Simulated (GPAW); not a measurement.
# Ti (Im-3m) in GPAW: notebook

Aim: see how the results for Ti move with the level of theory and the settings. Levels: PBEsol+D4, PBE, PBEsol. Tasks: equation of state, band structure.

Everything below comes from runs of GPAW 26.7.0. Logs are shortened: lines on timing, memory, paths and dates and some standing lists are left out, and cuts for length are marked. The log counts tension as positive stress, the text compression.

## 1. The structure

The structure is cubic, space group Im-3m (No. 229). The conventional cell has a = 3.282 Å, b = 3.282 Å, c = 3.282 Å, α = 90.00°, β = 90.00°, γ = 90.00°. Around Ti (site symmetry m-3m) lie 8 Ti at 2.84 Å.

This isn't the form of Ti at room conditions, which is hcp.

## 2. Equation of state, PBEsol+D4

run.py

```python
import spglib
from ase import Atoms
from ase.calculators.mixing import SumCalculator
from ase.eos import EquationOfState
from ase.io import Trajectory, read
from ase.units import GPa
from dftd4.ase import DFTD4
from gpaw import GPAW, PW, setup_paths

setup_paths.insert(0, '.')

atoms = read('Ti.cif')
cell, positions, numbers = spglib.find_primitive(
    (atoms.cell[:], atoms.get_scaled_positions(), atoms.numbers), symprec=1e-4)
atoms = Atoms(numbers, cell=cell, scaled_positions=positions, pbc=True)

traj = Trajectory('eos.traj', 'w')
volumes, energies = [], []
for x in [0.94, 0.96, 0.98, 1.0, 1.02, 1.04, 1.06]:
    a = atoms.copy()
    a.set_cell(atoms.cell * x**(1 / 3), scale_atoms=True)
    calc = GPAW(mode=PW(600),
                xc='PBEsol',
                kpts={'size': (11, 11, 11), 'gamma': True},
                occupations={'name': 'fermi-dirac', 'width': 0.05},
                nbands=14,
                convergence={'density': 1e-05, 'energy': 1e-05},
                maxiter=150,
                txt=f'eos-{x:.2f}.txt')
    a.calc = SumCalculator([calc, DFTD4(method='pbesol')])
    energies.append(a.get_potential_energy())
    volumes.append(a.get_volume())
    p = -a.get_stress()[:3].mean() / GPa
    calc.write(f'eos-{x:.2f}.gpw')
    traj.write(a)
    print(f'{x:.2f} {volumes[-1]:10.4f} A^3 {energies[-1]:14.6f} eV {p:9.3f} GPa', flush=True)

v0, e0, B = EquationOfState(volumes, energies, eos='birchmurnaghan').fit()
print(f'V0 = {v0:.4f} A^3, E0 = {e0:.6f} eV, B0 = {B / GPa:.2f} GPa')
```

Ti.cif

```cif
data_Ti
_cell_length_a 3.28200000
_cell_length_b 3.28200000
_cell_length_c 3.28200000
_cell_angle_alpha 90.00000000
_cell_angle_beta 90.00000000
_cell_angle_gamma 90.00000000
_space_group_name_H-M_alt 'Im-3m'
_space_group_name_Hall '-I 4 2 3'
_space_group_IT_number 229
loop_
_space_group_symop_operation_xyz
'x,y,z'
'-x,-y,-z'
'-y,x,z'
'y,-x,-z'
'-x,-y,z'
'x,y,-z'
'y,-x,z'
'-y,x,-z'
'x,-y,-z'
'-x,y,z'
'-y,-x,-z'
'y,x,z'
'-x,y,-z'
'x,-y,z'
'y,x,-z'
'-y,-x,z'
'z,x,y'
'-z,-x,-y'
'z,-y,x'
'-z,y,-x'
'z,-x,-y'
'-z,x,y'
'z,y,-x'
'-z,-y,x'
'-z,x,-y'
'z,-x,y'
'-z,-y,-x'
'z,y,x'
'-z,-x,y'
'z,x,-y'
'-z,y,x'
'z,-y,-x'
'y,z,x'
'-y,-z,-x'
'x,z,-y'
'-x,-z,y'
'-y,z,-x'
'y,-z,x'
'-x,z,y'
'x,-z,-y'
'-y,-z,x'
'y,z,-x'
'-x,-z,-y'
'x,z,y'
'y,-z,-x'
'-y,z,x'
'x,-z,y'
'-x,z,-y'
'x+1/2,y+1/2,z+1/2'
'-x+1/2,-y+1/2,-z+1/2'
'-y+1/2,x+1/2,z+1/2'
'y+1/2,-x+1/2,-z+1/2'
'-x+1/2,-y+1/2,z+1/2'
'x+1/2,y+1/2,-z+1/2'
'y+1/2,-x+1/2,z+1/2'
'-y+1/2,x+1/2,-z+1/2'
'x+1/2,-y+1/2,-z+1/2'
'-x+1/2,y+1/2,z+1/2'
'-y+1/2,-x+1/2,-z+1/2'
'y+1/2,x+1/2,z+1/2'
'-x+1/2,y+1/2,-z+1/2'
'x+1/2,-y+1/2,z+1/2'
'y+1/2,x+1/2,-z+1/2'
'-y+1/2,-x+1/2,z+1/2'
'z+1/2,x+1/2,y+1/2'
'-z+1/2,-x+1/2,-y+1/2'
'z+1/2,-y+1/2,x+1/2'
'-z+1/2,y+1/2,-x+1/2'
'z+1/2,-x+1/2,-y+1/2'
'-z+1/2,x+1/2,y+1/2'
'z+1/2,y+1/2,-x+1/2'
'-z+1/2,-y+1/2,x+1/2'
'-z+1/2,x+1/2,-y+1/2'
'z+1/2,-x+1/2,y+1/2'
'-z+1/2,-y+1/2,-x+1/2'
'z+1/2,y+1/2,x+1/2'
'-z+1/2,-x+1/2,y+1/2'
'z+1/2,x+1/2,-y+1/2'
'-z+1/2,y+1/2,x+1/2'
'z+1/2,-y+1/2,-x+1/2'
'y+1/2,z+1/2,x+1/2'
'-y+1/2,-z+1/2,-x+1/2'
'x+1/2,z+1/2,-y+1/2'
'-x+1/2,-z+1/2,y+1/2'
'-y+1/2,z+1/2,-x+1/2'
'y+1/2,-z+1/2,x+1/2'
'-x+1/2,z+1/2,y+1/2'
'x+1/2,-z+1/2,-y+1/2'
'-y+1/2,-z+1/2,x+1/2'
'y+1/2,z+1/2,-x+1/2'
'-x+1/2,-z+1/2,-y+1/2'
'x+1/2,z+1/2,y+1/2'
'y+1/2,-z+1/2,-x+1/2'
'-y+1/2,z+1/2,x+1/2'
'x+1/2,-z+1/2,y+1/2'
'-x+1/2,z+1/2,-y+1/2'
loop_
_atom_site_label
_atom_site_type_symbol
_atom_site_symmetry_multiplicity
_atom_site_Wyckoff_symbol
_atom_site_fract_x
_atom_site_fract_y
_atom_site_fract_z
_atom_site_occupancy
Ti1 Ti 2 a 0.0000000000 0.0000000000 0.0000000000 1
```

Potentials or basis: PAW data sets generated in the run's folder for this functional, pw.

Run with:

```console
$ gpaw-setup -f PBEsol Ti
$ OMP_NUM_THREADS=1 python run.py
```

Standard output:

```text
__  _  _
 | _ |_)|_||  |
 |__||  | ||/\| - 26.7.0

Input parameters:
  mode=PW(ecut=600.0),
  convergence={'density': 1e-05, 'energy': 1e-05},
  kpts=MonkhorstPack(size=(11, 11, 11), gamma=True),
  maxiter=150,
  nbands=14,
  occupations=Occupations(name='fermi-dirac', width=0.05),
  xc=XC(name='PBEsol')

Diagonalizing LCAO Hamiltonian
Converting LCAO to pw mode

       Ti

Atoms  # Å, Bohr magnetons
|   | symbol |        x |        y |        z |    initial magnetic moments |
|---|--------|----------|----------|----------|-----------------------------|
| 0 |     Ti | 0.000000 | 0.000000 | 0.000000 | ( 0.0000,  0.0000,  0.0000) |

Unit cell  # Å
| periodic |         x |         y |         z |  lengths |     angles |
|----------|-----------|-----------|-----------|----------|------------|
|      yes | -1.618822 |  1.618822 |  1.618822 | 2.803881 | 109.471221 |
|      yes |  1.618822 | -1.618822 |  1.618822 | 2.803881 | 109.471221 |
|      yes |  1.618822 |  1.618822 | -1.618822 | 2.803881 | 109.471221 |

Number of symmetries: 48
Symmetry operations  # r_c * U_cc + t_c -> r_c
|    | kind |            matrix            |
|----|------|------------------------------|
|  0 |  σ   |  1, 1, 1,  0, 0,-1,  0,-1, 0 |
|  1 |  C4  |  1, 1, 1,  0, 0,-1, -1, 0, 0 |
|  2 |  C2  |  1, 1, 1,  0,-1, 0,  0, 0,-1 |
|  3 |  S6  |  1, 1, 1,  0,-1, 0, -1, 0, 0 |
|  4 |  S6  |  1, 1, 1, -1, 0, 0,  0, 0,-1 |
|  5 |  C4  |  1, 1, 1, -1, 0, 0,  0,-1, 0 |
|  6 |  E   |  1, 0, 0,  0, 1, 0,  0, 0, 1 |
|  7 |  σ   |  1, 0, 0,  0, 1, 0, -1,-1,-1 |
|  8 |  σ   |  1, 0, 0,  0, 0, 1,  0, 1, 0 |
|  9 |  C3  |  1, 0, 0,  0, 0, 1, -1,-1,-1 |
| 10 |  C3  |  1, 0, 0, -1,-1,-1,  0, 1, 0 |
| 11 |  σ   |  1, 0, 0, -1,-1,-1,  0, 0, 1 |
| 12 |  σ   |  0, 1, 0,  1, 0, 0,  0, 0, 1 |
| 13 |  C2  |  0, 1, 0,  1, 0, 0, -1,-1,-1 |
| 14 |  C3  |  0, 1, 0,  0, 0, 1,  1, 0, 0 |
| 15 |  S4  |  0, 1, 0,  0, 0, 1, -1,-1,-1 |
| 16 |  S4  |  0, 1, 0, -1,-1,-1,  1, 0, 0 |
| 17 |  C3  |  0, 1, 0, -1,-1,-1,  0, 0, 1 |
| 18 |  C3  |  0, 0, 1,  1, 0, 0,  0, 1, 0 |
| 19 |  S4  |  0, 0, 1,  1, 0, 0, -1,-1,-1 |
| 20 |  σ   |  0, 0, 1,  0, 1, 0,  1, 0, 0 |
| 21 |  C3  |  0, 0, 1,  0, 1, 0, -1,-1,-1 |
| 22 |  C2  |  0, 0, 1, -1,-1,-1,  1, 0, 0 |
| 23 |  S4  |  0, 0, 1, -1,-1,-1,  0, 1, 0 |
| 24 |  C4  |  0, 0,-1,  1, 1, 1,  0,-1, 0 |
| 25 |  σ   |  0, 0,-1,  1, 1, 1, -1, 0, 0 |
| 26 |  S6  |  0, 0,-1,  0,-1, 0,  1, 1, 1 |
| 27 |  C2  |  0, 0,-1,  0,-1, 0, -1, 0, 0 |
| 28 |  C4  |  0, 0,-1, -1, 0, 0,  1, 1, 1 |
| 29 |  S6  |  0, 0,-1, -1, 0, 0,  0,-1, 0 |
| 30 |  S6  |  0,-1, 0,  1, 1, 1,  0, 0,-1 |
| 31 |  C4  |  0,-1, 0,  1, 1, 1, -1, 0, 0 |
| 32 |  C4  |  0,-1, 0,  0, 0,-1,  1, 1, 1 |
| 33 |  S6  |  0,-1, 0,  0, 0,-1, -1, 0, 0 |
| 34 |  σ   |  0,-1, 0, -1, 0, 0,  1, 1, 1 |
| 35 |  C2  |  0,-1, 0, -1, 0, 0,  0, 0,-1 |
| 36 |  C2  | -1, 0, 0,  1, 1, 1,  0, 0,-1 |
| 37 |  S6  | -1, 0, 0,  1, 1, 1,  0,-1, 0 |
| 38 |  S6  | -1, 0, 0,  0, 0,-1,  1, 1, 1 |
| 39 |  C2  | -1, 0, 0,  0, 0,-1,  0,-1, 0 |
| 40 |  C2  | -1, 0, 0,  0,-1, 0,  1, 1, 1 |
| 41 |  i   | -1, 0, 0,  0,-1, 0,  0, 0,-1 |
| 42 |  S4  | -1,-1,-1,  1, 0, 0,  0, 1, 0 |
| 43 |  C3  | -1,-1,-1,  1, 0, 0,  0, 0, 1 |
| 44 |  C3  | -1,-1,-1,  0, 1, 0,  1, 0, 0 |
| 45 |  σ   | -1,-1,-1,  0, 1, 0,  0, 0, 1 |
| 46 |  S4  | -1,-1,-1,  0, 0, 1,  1, 0, 0 |
| 47 |  C2  | -1,-1,-1,  0, 0, 1,  0, 1, 0 |

BZ-sampling:
  Number of BZ points: 1331
  Number of IBZ points: 56

  Monkhorst-Pack size: [11, 11, 11]
  Monkhorst-Pack shift: [0, 0, 0]

K-points  # in reciprocal-cell coordinates
|     |                                coordinates |     weight |
|-----|--------------------------------------------|------------|
|   0 | (  0.00000000,   0.00000000,   0.00000000) | 0.00075131 |
|   1 | (  0.09090909,   0.00000000,   0.00000000) | 0.00901578 |
|   2 | (  0.09090909,   0.09090909,  -0.09090909) | 0.00450789 |
|   3 | (  0.18181818,   0.00000000,  -0.09090909) | 0.01803156 |
|   4 | (  0.18181818,   0.00000000,   0.00000000) | 0.00901578 |
|   5 | (  0.18181818,   0.09090909,  -0.09090909) | 0.01803156 |
|   6 | (  0.18181818,   0.18181818,  -0.18181818) | 0.00450789 |
|   7 | (  0.27272727,  -0.09090909,  -0.09090909) | 0.00601052 |
|   8 | (  0.27272727,   0.00000000,  -0.09090909) | 0.03606311 |
|   9 | (  0.27272727,   0.00000000,   0.00000000) | 0.00901578 |
| ... |                                            |            |
|  55 | (  0.45454545,   0.45454545,   0.45454545) | 0.00601052 |

Plane wave coefficients: 583
Cutoff: 600.0 eV

Spin-components: 1 (collinear spins)
Bands:           14
Projectors:      6
Spin-degeneracy: 2
Datatype:        complex128

Parallelization:
  kpt:    1
  domain: 1
  band:   1

Density:
  Valence electrons: 12.0
  Components: 1
  Grid points: [16 16 16]
  Charge: 0.0  # |e|

Potential:
  Grid points: [16 16 16]

species:
  Ti:
    name:    Titanium
    Z:       22.0
    valence: 12
    core:    10
    charge:  0.0  # [|e|]
    compensation charges:
      type: gauss
      rc: 0.38  # [Å]
      lmax: 2
    cutoffs:
      filter: 2.23  # [Å]
      core: 1.02  # [Å]
    projectors
    | kind |    occ | energy [eV] | rcut [Å] |
    |------|--------|-------------|----------|
    |   3s |  2.000 |     -62.441 |    1.270 |
    |   4s |  2.000 |      -4.477 |    1.270 |
    |   3p |  6.000 |     -38.776 |    1.058 |
    |   4p |  0.000 |      -1.449 |    1.058 |
    |   3d |  2.000 |      -4.275 |    1.058 |
    |    d |        |      22.937 |    1.058 |

    Using partial waves for Ti as LCAO basis

Reference energy: -23197.747648  # eV

eigensolver:
  PPCG
  Converge bands: occupied
  niter=2

density mixing:
  MSR1-Mixer
  Pratt-step length: 0.05
  Maximum mixing coefficient: 0.75
  Old densities: 10
  SVD Regularization: 0.005
  Good broyden scale: 1.0
  Trust region scale: 1.0
  Backstep threshold: 4.0
  History deletion threshold: 6.0
  Fourier metric: weight=20.0, sigma=0.015

occupation numbers:
  Fermi-Dirac:
    width: 0.0500  # eV

poisson solver:
  ecut: 4800.0  # eV

xc functional:
  name: PBEsol with 2 nearest neighbor stencil

convergence criteria:
- Maximum integral of absolute [dens]ity change: 1e-05 electrons / valence electron
- Maximum [total energy] change in last 3 cyles: 1e-05 eV / valence electron
- Maximum integral of absolute [eigenst]ate change: 4e-08 eV^2 / valence electron
maximum number of iterations: 150

SCF iterations
|iter     | |      energy | eigst |  dens |
|---------|-|-------------|-------|-------|
|iter:   1| |   -7.285330 | -0.09 |       |
|iter:   2| |   -7.229875 | -3.03 | -1.25 |
|iter:   3| |   -7.059352 | -1.85 | -1.30 |
|iter:   4| |   -7.062675 | -3.77 | -2.11 |
|iter:   5| |   -7.064313 | -4.08 | -2.40 |
|iter:   6| |   -7.064330 | -6.38 | -3.64 |
|iter:   7| |   -7.064330c| -6.80 | -3.90 |
|iter:   8| |   -7.064330c| -8.42c| -5.17c|

Converged in 8 steps
Energy contributions relative to reference atoms: (reference = -23197.747648)

Energy contributions:
  Kinetic:           4.800455
  Coulomb:          -4.367300
  Zero:              0.008318
  External:          0.000000
  Xc:               -7.495445
  Entropy:          -0.020715
  Spinorbit:         0.000000
  ----------------------------
  Free energy:      -7.074687
  Extrapolated:     -7.064330

dipole moment: (-5.163203, -5.163203, -5.163203)  # |e|*Ang

Fermi level: 8.396
Eigenvalues  # (at kpt = [0.000, 0.000, 0.000])
| band index |      eig [eV] | occ [0-2] |
|------------|---------------|-----------|
|          0 |       -47.804 |     2.000 |
|          1 |       -23.751 |     2.000 |
|          2 |       -23.751 |     2.000 |
|          3 |       -23.751 |     2.000 |
|          4 |         2.429 |     2.000 |
|          5 |         9.422 |     0.000 |
|          6 |         9.422 |     0.000 |
|          7 |         9.422 |     0.000 |
|          8 |        11.245 |     0.000 |
|          9 |        11.245 |     0.000 |
|         10 |        26.016 |     0.000 |
|         11 |        26.016 |     0.000 |
|         12 |        26.016 |     0.000 |
|         13 |        32.081 |     0.000 |

No gap
No difference between direct/indirect transitions

Stress tensor  # eV/Ang^3
|         x |         y |         z |
|-----------|-----------|-----------|
|  0.020559 | -0.000000 | -0.000000 |
| -0.000000 |  0.020559 |  0.000000 |
| -0.000000 |  0.000000 |  0.020559 |

# Writing to eos-0.96.gpw (mode='')
```

Wall time 56 s (1 thread of Arm Neoverse V2, shared host); peak memory 0.2 GiB.

What came out:

* Equilibrium volume: 16.43 Å³/atom (rough: see the caveat)
* Bulk modulus: 113 GPa (rough)

Energy against volume, from the lowest point:
| volume (Å³/atom) | energy (meV/atom) |
| --- | --- |
| 16.616 | 0.00 |
| 16.969 | 5.21 |
| 17.323 | 15.10 |
| 17.676 | 29.24 |
| 18.030 | 47.30 |
| 18.383 | 68.89 |
| 18.737 | 93.76 |

Caveat: the minimum lies near or beyond the end of the volumes run.

## 3. Equation of state, PBE

run.py

```python
from ase.eos import EquationOfState
from ase.io import Trajectory
from ase.spacegroup import crystal
from ase.units import GPa
from gpaw import GPAW, PW, setup_paths

setup_paths.insert(0, '.')

# Ti 2a
atoms = crystal(['Ti'],
                basis=[[0.0, 0.0, 0.0]],
                spacegroup=229, setting=1,  # Im-3m
                cellpar=[3.282, 3.282, 3.282, 90.0, 90.0, 90.0],
                primitive_cell=True)

traj = Trajectory('eos.traj', 'w')
volumes, energies = [], []
for x in [0.94, 0.96, 0.98, 1.0, 1.02, 1.04, 1.06]:
    a = atoms.copy()
    a.set_cell(atoms.cell * x**(1 / 3), scale_atoms=True)
    calc = GPAW(mode=PW(1100),
                xc='PBE',
                kpts={'size': (11, 11, 11), 'gamma': True},
                occupations={'name': 'fermi-dirac', 'width': 0.05},
                setups='sg15',
                nbands=-8,
                convergence={'density': 1e-05, 'energy': 1e-05},
                maxiter=150,
                txt=f'eos-{x:.2f}.txt')
    a.calc = calc
    energies.append(a.get_potential_energy(force_consistent=True))
    volumes.append(a.get_volume())
    p = -a.get_stress()[:3].mean() / GPa
    calc.write(f'eos-{x:.2f}.gpw')
    traj.write(a)
    print(f'{x:.2f} {volumes[-1]:10.4f} A^3 {energies[-1]:14.6f} eV {p:9.3f} GPa', flush=True)

v0, e0, B = EquationOfState(volumes, energies, eos='birchmurnaghan').fit()
print(f'V0 = {v0:.4f} A^3, E0 = {e0:.6f} eV, B0 = {B / GPa:.2f} GPa')
```

Potentials or basis: SG15 ONCV 1.2, pw.

Run with:

```console
$ OMP_NUM_THREADS=1 python run.py
```

Run time: 3.1 min. Hardware: 1 thread of Arm Neoverse V2, shared host; peak memory 0.26 GiB.

It converged, with:

| Property | Result |
| --- | --- |
| Equilibrium volume | 17.27 Å³/atom |
| Bulk modulus | 105 GPa |
| Pressure derivative of the bulk modulus | 3.4 |

Energy against volume, from the lowest point:
```
volume (Å³/atom)  energy (meV/atom)
          16.616               8.49
          16.969               1.69
          17.323               0.00
          17.676               2.99
          18.030              10.24
          18.383              21.40
          18.737              36.14
```

(Part 1 of 2 ends here.)
